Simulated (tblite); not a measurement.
# Cl at GFN2-xTB (tblite): moving one setting at a time

Which settings matter? One reference run, then one change at a time; some changes are unwise on purpose.

Computed with tblite 0.8.0 (GFN2-xTB (tblite), atoms fixed, no spin polarisation, unless a step's input says otherwise).

### 1 Starting point

Symmetry: Cmce, No. 64, orthorhombic system. Conventional cell: a = 6.250 Å, b = 4.014 Å, c = 8.147 Å, α = 90.00°, β = 90.00°, γ = 90.00°. Cl (site symmetry m) has 1 Cl at 2.02 Å as nearest neighbours.

As a file:

```
Cl
1.0
     3.12524   -2.00725    0.00000
     3.12524    2.00725    0.00000
     0.00000    0.00000    8.14656
Cl
4
Direct
  0.87564 0.12436 0.60748
  0.12436 0.87564 0.39252
  0.62436 0.37564 0.10748
  0.37564 0.62436 0.89252
```

The structure type (database structure) is imposed and need not be the compound's stable one.

### 2 The reference run

File run.py:

```python
import json
from ase import Atoms
from ase.build import make_supercell
from ase.units import Bohr, GPa, Hartree
from tblite.interface import Calculator

atoms = Atoms(['Cl', 'Cl', 'Cl', 'Cl'],
              cell=[[3.125237, -2.007245, 0.0], [3.125237, 2.007245, 0.0], [0.0, -0.0, 8.14656]],
              scaled_positions=[[0.875635, 0.124365, 0.607478], [0.124365, 0.875635, 0.392522], [0.624365, 0.375635, 0.107478], [0.375635, 0.624365, 0.892522]],
              pbc=True)
cluster = make_supercell(atoms, [[2, 2, 0], [-3, 3, 0], [0, 0, 1]])
calc = Calculator('GFN2-xTB', cluster.numbers, cluster.positions / Bohr, lattice=cluster.cell[:] / Bohr, periodic=cluster.pbc)
calc.set('temperature', 0.02 / Hartree)
calc.set('max-iter', 150)
res = calc.singlepoint()
levels = res.get('orbital-energies') * Hartree
nv = round(res.get('orbital-occupations').sum() / 2)
cells = len(cluster) // len(atoms)
out = {'energy_per_cell': res.get('energy') * Hartree / cells, 'homo': levels[nv - 1], 'lumo': levels[nv],
       'stress': (-res.get('virial') * Hartree / cluster.get_volume() / GPa).tolist(), 'charges': res.get('charges')[:len(atoms)].tolist(), 'electrons': 2 * nv / cells}
json.dump(out, open('results.json', 'w'))
for key, value in out.items():
    print(key, value)
```

The run is started by

```
$ python run.py
```

The log of the run:

```text
------------------------------------------------------------
  cycle        total energy    energy error   density error
------------------------------------------------------------
      1     -218.1991077931  -2.1826779E+02   3.0177075E-01
      2     -218.2009840593  -1.8762662E-03   1.7767403E-01
      3     -218.2025944086  -1.6103493E-03   5.5875641E-03
      4     -218.2028336350  -2.3922638E-04   3.2773682E-03
      5     -218.2030051368  -1.7150178E-04   1.3159313E-03
      6     -218.2030731708  -6.8034019E-05   3.5825165E-04
      7     -218.2030754585  -2.2877170E-06   1.2932373E-04
      8     -218.2030755588  -1.0027046E-07   2.5300550E-06
------------------------------------------------------------

 total:                                   1.782 sec
energy_per_cell -494.80067672788573
homo -11.853111668329017
lumo -8.815820112447371
stress [[-0.8362052770702003, -3.4709754384300745e-16, -1.8618265704975917e-15], [-3.184590814725031e-16, -0.6901881078520252, 3.2236882324889117e-07], [-1.8622730527903916e-15, 3.2236882324831307e-07, -0.49906679766080353]]
charges [-2.655135207182968e-08, -1.5587048818321847e-07, -8.832499763869461e-08, 1.0203255371848963e-07]
electrons 28.0
```

It took 2.2 s on 1 thread of Arm Neoverse V2, shared host; peak memory 0.12 GiB.

Gap 3.04 eV; pressure -0.7 GPa. The 48 atoms of the cluster fold only a few k-points onto the zone centre, so gap and energy may not be converged in the cluster's size.

### 3 Change: method = IPEA1-xTB

run.py: that of step 2 with these lines changed.

```diff
@@ -11,3 +11,3 @@
 cluster = make_supercell(atoms, [[2, 2, 0], [-3, 3, 0], [0, 0, 1]])
-calc = Calculator('GFN2-xTB', cluster.numbers, cluster.positions / Bohr, lattice=cluster.cell[:] / Bohr, periodic=cluster.pbc)
+calc = Calculator('IPEA1-xTB', cluster.numbers, cluster.positions / Bohr, lattice=cluster.cell[:] / Bohr, periodic=cluster.pbc)
 calc.set('temperature', 0.02 / Hartree)
```

The run is started by

```
$ python run.py
```

The log of the run:

```text
------------------------------------------------------------
  cycle        total energy    energy error   density error
------------------------------------------------------------
      1     -208.8590315883  -2.0869809E+02   7.1303436E-02
      2     -208.8590362074  -4.6190991E-06   4.2734419E-02
      3     -208.8590384997  -2.2923403E-06   1.8804649E-04
      4     -208.8590385050  -5.2865801E-09   9.8770590E-05
      5     -208.8590385070  -2.0249331E-09   1.7354219E-10
------------------------------------------------------------

 total:                                   0.515 sec
energy_per_cell -473.61199345779227
homo -12.18061642474103
lumo -9.11766239621662
stress [[-0.6205351473140304, 1.4105067312083066e-15, -1.2128612662694242e-15], [1.412285707541097e-15, -2.841814360880477, -6.722235465063976e-15], [-1.2075011958170382e-15, -6.6874583526041335e-15, -5.600929451874705]]
charges [3.497202527569243e-15, -2.4424906541753444e-15, 7.077671781985373e-15, 6.966649479522857e-15]
electrons 28.0
```

Run time: 0.98 s. Hardware: 1 thread of Arm Neoverse V2, shared host; peak memory 0.12 GiB.

Totals of another method or basis aren't compared here.

### 4 Change: mixer-damping = 0.7

run.py: that of step 3 with these lines changed.

```diff
@@ -11,5 +11,6 @@
 cluster = make_supercell(atoms, [[2, 2, 0], [-3, 3, 0], [0, 0, 1]])
-calc = Calculator('IPEA1-xTB', cluster.numbers, cluster.positions / Bohr, lattice=cluster.cell[:] / Bohr, periodic=cluster.pbc)
+calc = Calculator('GFN2-xTB', cluster.numbers, cluster.positions / Bohr, lattice=cluster.cell[:] / Bohr, periodic=cluster.pbc)
 calc.set('temperature', 0.02 / Hartree)
 calc.set('max-iter', 150)
+calc.set('mixer-damping', 0.7)
 res = calc.singlepoint()
```

The run is started by

```
$ python run.py
```

The log of the run:

```text
------------------------------------------------------------
  cycle        total energy    energy error   density error
------------------------------------------------------------
      1     -218.1991077931  -2.1826779E+02   3.0177075E-01
      2     -218.2019106778  -2.8028847E-03   8.4703479E-02
      3     -218.2027185054  -8.0782757E-04   4.4309860E-03
      4     -218.2029874043  -2.6889889E-04   1.4447891E-03
      5     -218.2030352024  -4.7798104E-05   9.9733746E-04
      6     -218.2030754512  -4.0248826E-05   9.7800351E-05
      7     -218.2030755585  -1.0734291E-07   3.8252793E-06
------------------------------------------------------------

 total:                                   1.750 sec
energy_per_cell -494.80067672731724
homo -11.853103475054423
lumo -8.815811726176454
stress [[-0.8362053805598157, -4.836951127563941e-16, -2.1508016739053134e-15], [-4.633470642907077e-16, -0.6901916934436854, 3.237901381438038e-07], [-2.149129426235574e-15, 3.2379013814939193e-07, -0.4990825255724702]]
charges [2.5776448778908057e-07, 6.3753901716444294e-06, 6.605888424594114e-06, -6.302321976767861e-06]
electrons 28.0
```

It took 2.2 s on 1 thread of Arm Neoverse V2, shared host; peak memory 0.12 GiB.

Against the reference run the gap moves by 0.00 eV and the energy by 0.0 meV/atom.

### 5 Change: temperature = 0.001

run.py: that of step 4 with these lines changed.

```diff
@@ -12,5 +12,4 @@
 calc = Calculator('GFN2-xTB', cluster.numbers, cluster.positions / Bohr, lattice=cluster.cell[:] / Bohr, periodic=cluster.pbc)
-calc.set('temperature', 0.02 / Hartree)
+calc.set('temperature', 0.001 / Hartree)
 calc.set('max-iter', 150)
-calc.set('mixer-damping', 0.7)
 res = calc.singlepoint()
```

The run is started by

```
$ python run.py
```

The log of the run:

```text
------------------------------------------------------------
  cycle        total energy    energy error   density error
------------------------------------------------------------
      1     -218.1991077931  -2.1826779E+02   3.0177075E-01
      2     -218.2009840593  -1.8762662E-03   1.7767403E-01
      3     -218.2025944086  -1.6103493E-03   5.5875641E-03
      4     -218.2028336350  -2.3922638E-04   3.2773682E-03
      5     -218.2030051368  -1.7150178E-04   1.3159313E-03
      6     -218.2030731708  -6.8034019E-05   3.5825165E-04
      7     -218.2030754585  -2.2877170E-06   1.2932373E-04
      8     -218.2030755588  -1.0027046E-07   2.5300550E-06
------------------------------------------------------------

 total:                                   1.783 sec
energy_per_cell -494.80067672788573
homo -11.853111668329017
lumo -8.815820112447371
stress [[-0.8362052770702003, -3.4709754384300745e-16, -1.8618265704975917e-15], [-3.184590814725031e-16, -0.6901881078520252, 3.2236882324889117e-07], [-1.8622730527903916e-15, 3.2236882324831307e-07, -0.49906679766080353]]
charges [-2.655135207182968e-08, -1.5587048818321847e-07, -8.832499763869461e-08, 1.0203255371848963e-07]
electrons 28.0
```

Wall time 2.2 s (1 thread of Arm Neoverse V2, shared host); peak memory 0.12 GiB.

Against the reference run the gap moves by 0.00 eV and the energy by 0.0 meV/atom.

### 6 Change: charge = 2.0

run.py: that of step 5 with these lines changed.

```diff
@@ -11,4 +11,4 @@
 cluster = make_supercell(atoms, [[2, 2, 0], [-3, 3, 0], [0, 0, 1]])
-calc = Calculator('GFN2-xTB', cluster.numbers, cluster.positions / Bohr, lattice=cluster.cell[:] / Bohr, periodic=cluster.pbc)
-calc.set('temperature', 0.001 / Hartree)
+calc = Calculator('GFN2-xTB', cluster.numbers, cluster.positions / Bohr, lattice=cluster.cell[:] / Bohr, charge=2.0, periodic=cluster.pbc)
+calc.set('temperature', 0.02 / Hartree)
 calc.set('max-iter', 150)
```

The run is started by

```
$ python run.py
```

The log of the run:

```text
------------------------------------------------------------
  cycle        total energy    energy error   density error
------------------------------------------------------------
      1     -217.2886896682  -2.1735737E+02   2.9034825E-01
      2     -217.2902801739  -1.5905056E-03   1.7089349E-01
      3     -217.2914979685  -1.2177946E-03   4.7019068E-03
      4     -217.2761696336   1.5328335E-02   1.2284662E-02
      5     -217.2889293065  -1.2759673E-02   5.7174430E-03
      6     -217.2780318579   1.0897449E-02   1.1962104E-02
      7     -217.2912211310  -1.3189273E-02   3.1948245E-03
      8     -217.2915834908  -3.6235980E-04   1.9556833E-03
      9     -217.2918050975  -2.2160668E-04   9.9054981E-04
     10     -217.2915181292   2.8696833E-04   1.8326919E-03
     11     -217.2916492538  -1.3112466E-04   1.4668029E-03
     12     -217.2917867680  -1.3751418E-04   1.0760170E-03
     13     -217.2918064143  -1.9646256E-05   8.0641186E-04
     14     -217.2918242518  -1.7837585E-05   6.1090346E-04
     15     -217.2918414169  -1.7165030E-05   3.2244620E-04
     16     -217.2918457749  -4.3580293E-06   1.4900643E-04
     17     -217.2918465400  -7.6504867E-07   6.5785805E-05
     18     -217.2918466870  -1.4705506E-07   2.2971641E-05
     19     -217.2918466888  -1.8181368E-09   1.9187500E-05
------------------------------------------------------------

 total:                                   2.162 sec
energy_per_cell -492.7343600164506
homo -13.04636699974645
lumo -13.001478625664378
stress [[-0.8377430841996614, -5.354574765935249e-12, 2.5466165104502137e-11], [-5.3545578716896496e-12, -0.9572406494026326, -1.2978478360818162e-05], [2.5466167541124688e-11, -1.2978478360834734e-05, -0.9646821234436344]]
charges [0.04164387936480066, 0.04167414379097658, 0.04168519657150937, 0.04167722787191219]
electrons 27.833333333333332
```

It took 2.6 s on 1 thread of Arm Neoverse V2, shared host; peak memory 0.12 GiB.

A charged periodic cell is another system, so nothing is compared.

### 7 Change: cluster = 1x1x1

run.py: that of step 6 with these lines changed.

```diff
@@ -10,4 +10,4 @@
               pbc=True)
-cluster = make_supercell(atoms, [[2, 2, 0], [-3, 3, 0], [0, 0, 1]])
-calc = Calculator('GFN2-xTB', cluster.numbers, cluster.positions / Bohr, lattice=cluster.cell[:] / Bohr, charge=2.0, periodic=cluster.pbc)
+cluster = make_supercell(atoms, [[1, 1, 0], [-1, 1, 0], [0, 0, 1]])
+calc = Calculator('GFN2-xTB', cluster.numbers, cluster.positions / Bohr, lattice=cluster.cell[:] / Bohr, periodic=cluster.pbc)
 calc.set('temperature', 0.02 / Hartree)
```

The run is started by

```
$ python run.py
```

The log of the run:

```text
------------------------------------------------------------
  cycle        total energy    energy error   density error
------------------------------------------------------------
      1     -36.34289955785  -3.6354346E+01   3.0473856E-01
      2     -36.34317719064  -2.7763279E-04   1.7967522E-01
      3     -36.34342379682  -2.4660619E-04   5.1002707E-03
      4     -36.34346663929  -4.2842462E-05   3.5711097E-03
      5     -36.34351477738  -4.8138092E-05   1.8146257E-03
      6     -36.34353162866  -1.6851284E-05   6.2269334E-04
      7     -36.34353370633  -2.0776695E-06   1.2844434E-04
      8     -36.34353378328  -7.6947302E-08   1.1582489E-05
------------------------------------------------------------

 total:                                   0.240 sec
energy_per_cell -494.47896363321144
homo -11.84523194332418
lumo -8.810971459226897
stress [[-0.6219441071011965, 3.277824857820446e-15, 1.9568416897672803e-15], [3.267539516510628e-15, 5.423758681648793, 1.8316964414111447e-07], [1.9531361567306495e-15, 1.831696441657215e-07, -1.2563735691012132]]
charges [-6.953567933259963e-09, -6.953571333317976e-09, 6.953493735667449e-09, 6.953486144517518e-09]
electrons 28.0
```

Wall time 0.7 s (1 thread of Arm Neoverse V2, shared host); peak memory 0.091 GiB.

Against the reference run the gap moves by 0.00 eV and the energy by +80.4 meV/atom. One cell at the zone centre alone can't describe the crystal.

### 8 Results

| change | ends | gap (eV) | energy (meV/atom) | pressure (GPa) | time |
| --- | --- | --- | --- | --- | --- |
| none | converged | 3.04 | 0 | -0.7 | 2.2 s |
| method = IPEA1-xTB | converged | +0.03 | – | -2.3 | 0.98 s |
| mixer-damping = 0.7 | converged | 0.00 | 0.0 | 0.0 | 2.2 s |
| temperature = 0.001 | converged | 0.00 | 0.0 | 0.0 | 2.2 s |
| charge = 2.0 | converged | – | – | – | 2.6 s |
| cluster = 1x1x1 | converged | 0.00 | +80.4 | +1.9 | 0.7 s |

The first row holds values, the others changes from it. Keys are the program's: temperature in eV (tblite) or K (CP2K), cutoffs in Ry, CUTOFP in Å. Among the numerical settings, cluster = 1x1x1 moves the energy most (+80.4 meV/atom). The changed runs test settings; they are no properties of the crystal.
